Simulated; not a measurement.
# GaHO2 (Pmn2_1): equation of state

How stiff is GaHO2 in PBE, and what volume does it want? The cell is scaled to several volumes.

Program: an electronic-structure code. These are calculated values, not measurements. Logs are shortened: lines on timing, memory, paths and dates and some standing lists are left out, and cuts for length are marked.

### 1 The crystal as given

The structure is orthorhombic, space group Pmn2_1 (No. 31). Conventional cell: a = 2.965 Å, b = 4.334 Å, c = 4.900 Å, α = 90.00°, β = 90.00°, γ = 90.00°. Ga (site symmetry m) has 6 O at 1.94 to 2.11 Å as nearest neighbours. O (site symmetry m) has 1 H at 1.53 Å as nearest neighbours. Around O (site symmetry m) lie 1 H at 1.02 Å. Around H (site symmetry m) lie 1 O at 1.02 Å.

The cell comes from a database or a generator and needn't be the stable form of this composition.

### 2 Single point, PBE, 7.40 Å³/atom (volume scaled by 0.94)

input.yaml

```yaml
crystal:
  lattice:
    - [2.9041329645, 0.0, 0.0]
    - [0.0, 4.2450908475, 0.0]
    - [0.0, 0.0, 4.800039965]
  atoms:
    - { symbol: Ga, position: [0.0, 0.77524548, 0.00125106] }
    - { symbol: Ga, position: [0.5, 0.22475452, 0.50125106] }
    - { symbol: O, position: [0.5, 0.00880001, 0.85025605] }
    - { symbol: O, position: [0.0, 0.99119999, 0.35025605] }
    - { symbol: O, position: [0.5, 0.49504401, 0.14304534] }
    - { symbol: O, position: [0.0, 0.50495599, 0.64304534] }
    - { symbol: H, position: [0.0, 0.69493496, 0.51874755] }
    - { symbol: H, position: [0.5, 0.30506504, 0.01874755] }
hamiltonian:
  xc: pbe
  pseudopotentials: { kind: paw }
kpoints:
  mp_grid: { grid: [9, 6, 6] }
scf:
  occupations: { method: fermi_dirac, width: 0.05 }
output:
  forces: true
  stress: true
  eigenvalues: true
```

Potentials or basis: built-in PAW.

On the command line:

```console
> dft run input.yaml --threads 4 --pin off --max-ram 10240MiB --backend cpu --events-out ev --progress --plain --runs-dir out
```

The program printed:

```text
Warning: RAYON_NUM_THREADS=4 ignored (pool sized by the plan → 4); use --threads N
Engine: dft, aarch64-unknown-linux-gnu
Pseudopotentials: kind: paw
Pseudopotential: Ga, paw, valence charge 13, recommended cutoff 420 eV (normal), Ga.paw
Pseudopotential: O, paw, valence charge 6, recommended cutoff 420 eV (normal), O.paw
Pseudopotential: H, paw, valence charge 1, recommended cutoff 420 eV (normal), H.paw
Functional definition: PBE
  parameter kappa = 0.804
  parameter beta = 0.06672455060314922
  exchange = pbe_x(kappa = kappa, mu = beta*pi^2/3)
  correlation = pbe_c(beta = beta)
Crystal: 8 atoms, lattice volume = 59.176 Å³
Basis set: ecut = 420 eV, 1143 PW (Γ), exchange–correlation on 40×60×72 points (8 copies of the dense FFT grid, shifted against one another)
Bands: 34, of which v1, the nominal top of the filled ones, is band 26 counted from 1 (25 counted from 0)
Symmetry: 4 space group operations
Space group: Pmn21 (ITA 31), of the structure as read, at distance tolerance 3.9e-5 Å
k-points: 80 of 324 (time reversal used)
Non-local potential: Ga, projectors of the file, l = 0: 2, l = 1: 2, l = 2: 3, l = 3: 1
Non-local potential: O, projectors of the file, l = 0: 2, l = 1: 2, l = 2: 1
Non-local potential: H, projectors of the file, l = 0: 2, l = 1: 1
PAW form: soft (Blöchl's): semilocal exchange-correlation on the pseudo side does not see the compensation charge
PAW one-centre angular grid: Ga, 590 points (default); XC on 64 Gauss nodes
PAW one-centre angular grid: O, 110 points (default); XC on 64 Gauss nodes
PAW one-centre angular grid: H, 110 points (default); XC on 64 Gauss nodes
Initial density: superposition of atomic densities (neutral atoms: chi_scale 0, normalization atom), corrected by the library's trained network
Initial wavefunctions: pseudopotential atomic-orbital guess
Functional: x = pbe(κ = 0.804, μ = 0.2195149727645171), c = pbe(β = 0.06672455060314922)
SCF iter   1: F=—  HF=-9869.365032 eV  |F-HF|=—  |Δ(HF+E_count)|=         —  Δρ=2.05e-3  dr2=1.50e-3  ethr=1.77e-3  ⟨swp⟩=5.8  Hψ=10376  notcnv=0  defer=5
preconditioner: auto → Resta (q_TF=auto, 2.670 Å⁻¹)  ε∞=4.1  [insulator: Δε(μ)=4.100 eV  Ē_g=19.745 eV  σ=0.050 eV  W_gap=1.00  n_scr=20 (ndim 8)  ℏωp=34.8 eV  f_vac=0.011  D(μ)=0.00/eV (n_scr^D=0)  ε∞_Penn≈4.1]
SCF iter   2: F=—  HF=-9869.364111 eV  |F-HF|=—  |Δ(HF+E_count)|=   9.21e-4  Δρ=9.12e-4  dr2=2.43e-4  ethr=2.89e-6  ⟨swp⟩=2.1  Hψ=5291  notcnv=0  defer=130
SCF iter   3: F=—  HF=-9869.364285 eV  |F-HF|=—  |Δ(HF+E_count)|=   1.74e-4  Δρ=3.84e-4  dr2=5.20e-5  ethr=4.66e-7  ⟨swp⟩=2.7  Hψ=4472  notcnv=0  defer=11
automatic band count: iteration 3 solves 32 bands in place of 34: the levels show a gap, and the empty bands left out lie too high to hold charge; the band table lists the bands solved (type scf.n_extra_bands for more)
SCF iter   4: F=—  HF=-9869.364217 eV  |F-HF|=—  |Δ(HF+E_count)|=   6.75e-5  Δρ=8.92e-5  dr2=3.63e-6  ethr=1.00e-7  ⟨swp⟩=2.0  Hψ=4235  notcnv=0  defer=11
SCF iter   5: F=—  HF=-9869.364217 eV  |F-HF|=—  |Δ(HF+E_count)|=   3.39e-7  Δρ=3.97e-5  dr2=4.78e-7  ethr=6.97e-9  ⟨swp⟩=2.0  Hψ=4192  notcnv=0  defer=11
SCF iter   6: F=-9869.364218 eV  HF=-9869.364218 eV  |F-HF|=3.48e-8  |Δ(HF+E_count)|=   9.14e-7  Δρ=1.12e-5  dr2=4.85e-8  ethr=1.92e-10  ⟨swp⟩=8.1  Hψ=11479  notcnv=0
SCF 1 converged in 6 iterations: F = -9869.364218 eV  dr2 = 4.85e-8
SCF converged after 6 iterations
Free energy (F): -9869.364218 eV
Harris-Foulkes:  -9869.364218 eV  (|F-HF|=3.48e-8)
Internal energy: -9869.364218 eV  (E = F + TS)
E sigma→0 (E₀):  -9869.364218 eV
Fermi energy:    10.611611 eV
--- Per-component energies (eV) ---
  E_band       = -18.641518
  E_kinetic    = 975.410273
  E_local      = -4706.307725  (includes V_loc(G=0)·N_el)
  E_nonlocal   = 1065.494652
  E_hartree    = 2084.402234
  E_xc         = -450.933487
  E_vxc        = -516.766110  (∫ρ·V_xc dr)
  E_paw        = -4634.822602  (= ΣΔE_a)
  E_vpaw       = -1005.293077  (= ΣTr[D̂ρ^β])
  E_aug_tail   = 0.007428  (compensation charges beyond the density's cutoff)
  E_ewald      = -4202.614991
  E_smearing   = -0.000000  (= −TS)
  E_closure    = 0.000000  (closes the sum)
  Σ components = -9869.364218   (vs F -9869.364218, Δ=0.00e0)
--- Forces (eV/Å), atoms counted from 1 ---
  atom   1  Ga     0.00000000    -0.19531251    -0.06254211
  atom   2  Ga     0.00000000     0.19531251    -0.06254211
  atom   3  O     -0.00000000     0.24602311    -0.04511038
  atom   4  O      0.00000000    -0.24602311    -0.04511038
  atom   5  O      0.00000000     0.45840017     0.63319129
  atom   6  O      0.00000000    -0.45840017     0.63319129
  atom   7  H      0.00000000     0.69227009    -0.52552023
  atom   8  H      0.00000000    -0.69227009    -0.52552023
  max |Σ_I F_I| component: 3.71e-5 eV/Å
--- Stress (GPa, compression-positive) ---
       22.896679       0.000000       0.000000
        0.000000      24.445370       0.000000
        0.000000       0.000000      23.287030
  P = ⅓ Tr σ = 23.5430 GPa (235.430 kbar)
--- Band table (eV; the first three rows and the last of 80) ---
  k-point 0: bands = ["-11.5152", "-9.9234", "-8.4570", "-8.3999", "-4.1754", "-3.9518", "-3.8804", "-3.8797", "-3.8717", "-3.6594", "-3.6020", "-3.5939", "-3.5656", "-2.9986", "0.7657", "2.8495", "3.0926", "3.9059", "5.6431", "5.6625", "7.5072", "7.5437", "8.2430", "8.2491", "8.2569", "8.4900", "12.5945", "16.8716", "16.9779", "18.4173", "19.9853", "21.9122"]
  k-point 1: bands = ["-11.4242", "-10.0457", "-8.4602", "-8.4208", "-4.1227", "-3.9395", "-3.8777", "-3.8771", "-3.8407", "-3.6548", "-3.6079", "-3.5955", "-3.5711", "-3.0595", "0.8755", "2.7928", "2.9421", "4.2454", "5.7127", "5.7419", "7.3198", "7.3495", "8.0713", "8.1963", "8.2594", "8.3047", "13.1112", "16.8180", "17.4111", "18.4665", "20.1659", "21.8065"]
  k-point 2: bands = ["-11.1653", "-10.3707", "-8.4668", "-8.4539", "-4.0013", "-3.9151", "-3.8721", "-3.8718", "-3.7747", "-3.6633", "-3.5974", "-3.5836", "-3.5834", "-3.2294", "1.1687", "2.1899", "3.4035", "5.0442", "5.2436", "6.0224", "6.9056", "7.0760", "7.4367", "8.0292", "8.2997", "8.3506", "14.2411", "16.4125", "18.4441", "18.7466", "20.4738", "21.6063"]
  k-point 79: bands = ["-10.0085", "-10.0085", "-8.5778", "-8.5778", "-3.8251", "-3.8251", "-3.7028", "-3.7028", "-3.6490", "-3.6490", "-3.5428", "-3.5428", "-3.2734", "-3.2734", "1.7120", "1.7120", "2.4249", "2.4249", "5.2311", "5.2311", "6.7293", "6.7293", "6.9472", "6.9472", "7.9188", "7.9188", "15.7799", "15.7799", "18.5582", "18.5582", "21.5463", "21.5463"]
```

It took 2.9 s on 4 threads of Arm Neoverse V2, shared host; peak memory 0.39 GiB.

Results:

| Property | Result |
| --- | --- |
| Free energy | -9869.3642 eV |
| Pressure | 23.5 GPa |
| Largest force | 0.869 eV/Å |
| Band gap on the k mesh | 4.10 eV, direct |

Caveat: odd divisions of the mesh miss points on the zone boundary, where band edges often lie, so the gap on the mesh can be too wide; the pressure holds a Pulay correction of +1.0 GPa for the finite cutoff.

### 3 Single point, PBE, 7.55 Å³/atom (volume scaled by 0.96)

input.yaml: that of step 2 with these lines changed.

```diff
@@ -2,5 +2,5 @@
   lattice:
-    - [2.9041329645, 0.0, 0.0]
-    - [0.0, 4.2450908475, 0.0]
-    - [0.0, 0.0, 4.800039965]
+    - [2.924585279, 0.0, 0.0]
+    - [0.0, 4.2749868385, 0.0]
+    - [0.0, 0.0, 4.8338441771]
   atoms:
```

Potentials or basis: built-in PAW.

On the command line:

```console
> dft run input.yaml --threads 4 --pin off --max-ram 10240MiB --backend cpu --events-out ev --progress --plain --runs-dir out
```

Wall time 2.8 s (4 threads of Arm Neoverse V2, shared host); peak memory 0.4 GiB.

It converged, with:

```yaml
Free_energy: -9869.5262 eV
Pressure: 17.8 GPa
Largest_force: 0.640 eV/Å
Band_gap_on_the_k_mesh: 3.86 eV, direct
```

Caveat: odd divisions of the mesh miss points on the zone boundary, where band edges often lie, so the gap on the mesh can be too wide; the pressure holds a Pulay correction of +1.0 GPa for the finite cutoff.

### 4 Single point, PBE, 7.71 Å³/atom (volume scaled by 0.98)

input.yaml: that of step 3 with these lines changed.

```diff
@@ -2,5 +2,5 @@
   lattice:
-    - [2.924585279, 0.0, 0.0]
-    - [0.0, 4.2749868385, 0.0]
-    - [0.0, 0.0, 4.8338441771]
+    - [2.94475547, 0.0, 0.0]
+    - [0.0, 4.304470438, 0.0]
+    - [0.0, 0.0, 4.8671820869]
   atoms:
```

On the command line:

```console
> dft run input.yaml --threads 4 --pin off --max-ram 10240MiB --backend cpu --events-out ev --progress --plain --runs-dir out
```

It took 2.8 s on 4 threads of Arm Neoverse V2, shared host; peak memory 0.4 GiB.

It converged, with:

* Free energy: -9869.6450 eV
* Pressure: 12.6 GPa
* Largest force: 0.422 eV/Å
* Band gap on the k mesh: 3.63 eV, direct

Caveat: odd divisions of the mesh miss points on the zone boundary, where band edges often lie, so the gap on the mesh can be too wide; the pressure holds a Pulay correction of +1.0 GPa for the finite cutoff.

### 5 Single point, PBE, 7.87 Å³/atom

input.yaml: that of step 4 with these lines changed.

```diff
@@ -2,5 +2,5 @@
   lattice:
-    - [2.94475547, 0.0, 0.0]
-    - [0.0, 4.304470438, 0.0]
-    - [0.0, 0.0, 4.8671820869]
+    - [2.96465307, 0.0, 0.0]
+    - [0.0, 4.33355558, 0.0]
+    - [0.0, 0.0, 4.90006945]
   atoms:
```

On the command line:

```console
> dft run input.yaml --threads 4 --pin off --max-ram 10240MiB --backend cpu --events-out ev --progress --plain --runs-dir out
```

Run time: 2.8 s. Hardware: 4 threads of Arm Neoverse V2, shared host; peak memory 0.4 GiB.

It converged, with:

```yaml
Free_energy: -9869.7250 eV
Pressure: 7.9 GPa
Largest_force: 0.217 eV/Å
Band_gap_on_the_k_mesh: 3.41 eV, direct
```

Caveat: odd divisions of the mesh miss points on the zone boundary, where band edges often lie, so the gap on the mesh can be too wide; the pressure holds a Pulay correction of +1.0 GPa for the finite cutoff.

### 6 Single point, PBE, 8.03 Å³/atom (volume scaled by 1.02)

input.yaml: that of step 5 with these lines changed.

```diff
@@ -2,5 +2,5 @@
   lattice:
-    - [2.96465307, 0.0, 0.0]
-    - [0.0, 4.33355558, 0.0]
-    - [0.0, 0.0, 4.90006945]
+    - [2.9842871062, 0.0, 0.0]
+    - [0.0, 4.36225546, 0.0]
+    - [0.0, 0.0, 4.9325211868]
   atoms:
```

Potentials or basis: built-in PAW.

On the command line:

```console
> dft run input.yaml --threads 4 --pin off --max-ram 10240MiB --backend cpu --events-out ev --progress --plain --runs-dir out
```

It took 2.9 s on 4 threads of Arm Neoverse V2, shared host; peak memory 0.4 GiB.

The run converged. Its results:

| Property | Result |
| --- | --- |
| Free energy | -9869.7697 eV |
| Pressure | 3.6 GPa |
| Largest force | 0.081 eV/Å |
| Band gap on the k mesh | 3.20 eV, direct |

Caveat: odd divisions of the mesh miss points on the zone boundary, where band edges often lie, so the gap on the mesh can be too wide; the pressure holds a Pulay correction of +0.9 GPa for the finite cutoff.

### 7 Single point, PBE, 8.18 Å³/atom (volume scaled by 1.04)

input.yaml: that of step 6 with these lines changed.

```diff
@@ -2,5 +2,5 @@
   lattice:
-    - [2.9842871062, 0.0, 0.0]
-    - [0.0, 4.36225546, 0.0]
-    - [0.0, 0.0, 4.9325211868]
+    - [3.0036661369, 0.0, 0.0]
+    - [0.0, 4.3905825879, 0.0]
+    - [0.0, 0.0, 4.9645514426]
   atoms:
```

On the command line:

```console
> dft run input.yaml --threads 4 --pin off --max-ram 10240MiB --backend cpu --events-out ev --progress --plain --runs-dir out
```

Run time: 3 s. Hardware: 4 threads of Arm Neoverse V2, shared host; peak memory 0.41 GiB.

It converged, with:

```yaml
Free_energy: -9869.7829 eV
Pressure: -0.2 GPa
Largest_force: 0.194 eV/Å
Band_gap_on_the_k_mesh: 3.00 eV, direct
```

Caveat: odd divisions of the mesh miss points on the zone boundary, where band edges often lie, so the gap on the mesh can be too wide; the pressure holds a Pulay correction of +0.9 GPa for the finite cutoff.

### 8 Single point, PBE, 8.34 Å³/atom (volume scaled by 1.06)

input.yaml: that of step 7 with these lines changed.

```diff
@@ -2,5 +2,5 @@
   lattice:
-    - [3.0036661369, 0.0, 0.0]
-    - [0.0, 4.3905825879, 0.0]
-    - [0.0, 0.0, 4.9645514426]
+    - [3.0227982842, 0.0, 0.0]
+    - [0.0, 4.418548836, 0.0]
+    - [0.0, 0.0, 4.996173642]
   atoms:
```

On the command line:

```console
> dft run input.yaml --threads 4 --pin off --max-ram 10240MiB --backend cpu --events-out ev --progress --plain --runs-dir out
```

It took 3.1 s on 4 threads of Arm Neoverse V2, shared host; peak memory 0.41 GiB.

Results (log left out):

* Free energy: -9869.7678 eV
* Pressure: -3.6 GPa
* Largest force: 0.360 eV/Å
* Band gap on the k mesh: 2.80 eV, direct

Caveat: odd divisions of the mesh miss points on the zone boundary, where band edges often lie, so the gap on the mesh can be too wide; the pressure holds a Pulay correction of +0.9 GPa for the finite cutoff.

### 9 Equation of state, PBE

Potentials or basis: built-in PAW.

No new run: the results of the series are fitted here.

Results:

* Equilibrium volume: 8.18 Å³/atom
* Bulk modulus at fixed shape and positions: 189 GPa
* Pressure derivative of the bulk modulus: 4.4

Energy against volume, from the lowest point:
```csv
volume (Å³/atom),energy (meV/atom)
7.397,52.34
7.554,32.09
7.712,17.24
7.869,7.24
8.027,1.65
8.184,0.00
8.341,1.89
```

Caveat: the cell was scaled at fixed shape and fractional positions, which overstates the stiffness of a crystal with free parameters, most of all of layers and chains.
